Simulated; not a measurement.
**Na2TiSi4H4O13: which input changes reach the field gradients?**

Cell: a refined structure from the COD whose atoms were relaxed with PBE, the cell held.

```
CELL_PARAMETERS angstrom
7.37400 0.00000 0.00000
0.00000 7.37400 0.00000
0.00000 0.00000 10.70900
ATOMIC_POSITIONS crystal
Na 0.00000 0.00000 0.16529
Na 0.50000 0.50000 0.16529
Na 0.50000 0.50000 0.83471
Na 0.00000 0.00000 0.83471
Ti 0.00000 0.50000 0.21638
Ti 0.50000 0.00000 0.78362
Si 0.32061 0.24292 0.35367
Si 0.25708 0.82061 0.35367
Si 0.67939 0.75708 0.35367
Si 0.74292 0.17939 0.35367
Si 0.82061 0.25708 0.64633
Si 0.75708 0.67939 0.64633
Si 0.17939 0.74292 0.64633
Si 0.24292 0.32061 0.64633
H 0.12856 0.28107 0.01201
H 0.21893 0.62856 0.01201
H 0.87144 0.71893 0.01201
H 0.78107 0.37144 0.01201
H 0.62856 0.21893 0.98799
H 0.71893 0.87144 0.98799
H 0.37144 0.78107 0.98799
H 0.28107 0.12856 0.98799
O 0.24682 0.03859 0.32357
O 0.46141 0.74682 0.32357
O 0.75318 0.96141 0.32357
O 0.53859 0.25318 0.32357
O 0.74682 0.46141 0.67643
O 0.96141 0.75318 0.67643
O 0.25318 0.53859 0.67643
O 0.03859 0.24682 0.67643
O 0.23114 0.38789 0.26068
O 0.11211 0.73114 0.26068
O 0.76886 0.61211 0.26068
O 0.88789 0.26886 0.26068
O 0.73114 0.11211 0.73932
O 0.61211 0.76886 0.73932
O 0.26886 0.88789 0.73932
O 0.38789 0.23114 0.73932
O 0.00000 0.50000 0.05463
O 0.50000 0.00000 0.94537
O 0.28722 0.28722 0.50000
O 0.21278 0.78722 0.50000
O 0.71278 0.71278 0.50000
O 0.78722 0.21278 0.50000
O 0.15011 0.15011 0.00000
O 0.34989 0.65011 0.00000
O 0.84989 0.84989 0.00000
O 0.65011 0.34989 0.00000
```

Atoms are numbered from 1 in the order listed; like atoms form one site, named after its first atom.

Reference run. All values are calculated (DFT, PBE, plane waves and PAW, scalar-relativistic, 420 eV cutoff, Γ-centred 3×3×2 k-points, Fermi–Dirac smearing 0.02 eV), not measured.

It gives V_zz (10²¹ V/m²) O45 -13.89 (η 0.85), H 3.43 (η 0.12), Si -2.36 (η 0.23), among others. Each of these runs changes the input as listed (caps on SCF iterations aside):

A. hamiltonian.pseudopotentials: {kind: paw} → {kind: nc, accuracy: standard}
B. scf.lower_state_search: not typed → standard; basis.ecutwfc: not typed → 400 eV

**Question.** How does each run end, and how far do the gradients move?

**Answer.** 

```csv
run,O45 V_zz (η),H V_zz (η),Si V_zz (η),"largest change of a gradient tensor, all atoms",note
A,–,–,–,–,refused: output.efg without hamiltonian.pseudopotentials.kind: paw|paw_fr|all_electron or hamiltonian.pseudopotentials.kind: all_electron — the all-electron EFG reconstruction …
B,-13.87 (0.85),3.44 (0.12),-2.35 (0.23),0.03,converged; cutoff below the recommended one
```

Run B moves a gradient tensor by up to 0.03, on O41 (V_zz from 10.26 to 10.23).

In run B the shift comes from basis.ecutwfc: the other keys steer the path to self-consistency or leave the density as it is.

On the reference run: The lattice is static: at room temperature water may turn and average the couplings of its hydrogen. The entry's hydrogen positions were far off; the other atoms hardly move on relaxation.
